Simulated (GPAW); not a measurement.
Crystal: AgI.

```
I Ag
1.0
     0.00000    3.23650    3.23650
     3.23650    0.00000    3.23650
     3.23650    3.23650    0.00000
I Ag
1 1
Direct
  0.75000 0.75000 0.75000
  0.00000 0.00000 0.00000
```

Measurements of this composition are mostly on another form, of space group No. 229.

Base run:

```yaml
Program: GPAW 26.7.0
Functional: PBEsol
Potentials_or_basis: PAW data sets generated in the run's folder for this functional
Cutoff: 600 eV
Basis: pw
k_mesh: 7 × 7 × 7
Occupations: fermi-dirac, width 0.05 eV
Spin: no spin polarisation
```

Its results: band gap on the k mesh 1.20 eV, direct; pressure 0.0 GPa.

Question: The run is repeated on the same cell with these changes: functional from PBEsol to LDA; potentials or basis from PAW data sets generated in the run's folder for this functional to the program's PAW data sets (release 1.2.1) made for this functional. What comes out?

Answer: Band gap on the k mesh 1.05 eV, direct; pressure -1.8 GPa.

Caveats: spin-orbit coupling is left out, which moves the levels of the heavy elements.

Wall times with 2 atoms in the input: PBEsol single point, 20 s; LDA band structure, 86 s. They ran on one thread of Arm Neoverse V2. The times give a sense of scale, and aren't a controlled comparison. The hosts were shared with other jobs.
